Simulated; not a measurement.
A run of the program:

Contents of input.yaml:

```yaml
crystal:
  lattice:
    - [3.916, 0.0, 0.0]
    - [0.0, 3.916, 0.0]
    - [0.0, 0.0, 8.077]
  atoms:
    - { symbol: Bi, position: [0.5, 0.0, 0.846] }
    - { symbol: Bi, position: [0.0, 0.5, 0.154] }
    - { symbol: Br, position: [0.5, 0.0, 0.347] }
    - { symbol: Br, position: [0.0, 0.5, 0.653] }
    - { symbol: O, position: [0.5, 0.5, 0.0] }
    - { symbol: O, position: [0.0, 0.0, 0.0] }
hamiltonian:
  xc: pbesol
  pseudopotentials: { kind: paw_fr }
magnetization:
  noncollinear: true
  spin_orbit: true
kpoints:
  mp_grid: { grid: [7, 7, 4] }
  band_path:
    path:
      - [[0.0, 0.0, 0.0], [0.0, 0.5, 0.0], [0.5, 0.5, 0.0], [0.0, 0.0, 0.0], [0.0, 0.0, 0.5], [0.0, 0.5, 0.5], [0.5, 0.5, 0.5], [0.0, 0.0, 0.5]]
      - [[0.0, 0.5, 0.0], [0.0, 0.5, 0.5]]
      - [[0.5, 0.5, 0.0], [0.5, 0.5, 0.5]]
    npoints: 14
scf:
  occupations: { method: fermi_dirac, width: 0.05 }
  n_extra_bands: 15
output:
  forces: true
  stress: true
  eigenvalues: true
  fatbands: false
```

Potentials or basis: built-in PAW.

Launch:

```console
$ dft run input.yaml --threads 2 --pin off --max-ram 5632MiB --backend cpu --events-out ev --progress --plain --runs-dir out
```

Hardware: 2 threads of Intel(R) Xeon(R) Platinum 8259CL CPU @ 2.50GHz (Skylake/Cascade Lake), on a shared host.

Question: How long does it take, and how much memory?

Answer: Run time: 110 s on 2 threads of Intel(R) Xeon(R) Platinum 8259CL CPU @ 2.50GHz (Skylake/Cascade Lake), on a shared host, peak memory 1.3 GiB. Counts: scf iterations 9, plane waves 2419, k points 30, bands 71.
